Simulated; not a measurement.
Crystal: ScAs.

```
As Sc
1.0
     0.00000    2.73200    2.73200
     2.73200    0.00000    2.73200
     2.73200    2.73200    0.00000
As Sc
1 1
Direct
  0.50000 0.50000 0.50000
  0.00000 0.00000 0.00000
```

```yaml
Program: an electronic-structure code
Task: relaxation of cell and atoms
Functional: PBEsol
Dispersion: D3(BJ)
Potentials_or_basis: built-in PAW
Cutoff: "420 eV (not typed: the program's choice for these potentials)"
k_mesh: 8 × 8 × 8
Occupations: fermi-dirac, width 0.05 eV
Spin: no spin polarisation
```

At the start: volume 20.39 Å³/atom.

Q: How do energy, volume and symmetry change on relaxing?

A: It ends after 5 steps and the volume is 19.03 Å³/atom (-6.7 %); space group Fm-3m (No. 225, to 0.05 Å).

The path:
```
step  energy change (eV)  largest force (eV/Å)  volume (Å³)
   1              0.0000                0.0000        40.78
   2             -0.0245                0.0000        36.19
   3             -0.0546                0.0000        38.24
   4             -0.0549                0.0000        38.06
   5             -0.0546                0.0000        38.06
```

Final structure:
```
As Sc
1.0
     0.00000    2.66980    2.66980
     2.66980    0.00000    2.66980
     2.66980    2.66980    0.00000
As Sc
1 1
Direct
  0.50000 0.50000 0.50000
  0.00000 0.00000 0.00000
```

Caveat: the plane-wave basis is chosen anew once the cell has moved, so the energies of steps on either side of that aren't comparable; the PAW data sets come from PBE, with cores solved anew for the run's functional, which leaves a small shift of forces and pressure.

Time and hardware: the PBEsol+D3(BJ) cell relaxation behind this (2 atoms in its input) took 1.6 s on 2 threads of AMD EPYC 9R45 (Zen 5), with a peak memory of 0.37 GiB. The command was `dft run input.yaml --threads 2 --pin off --max-ram 5632MiB --backend cpu --events-out ev --progress --plain --runs-dir out`. The host was shared with other jobs. The program was a development build.
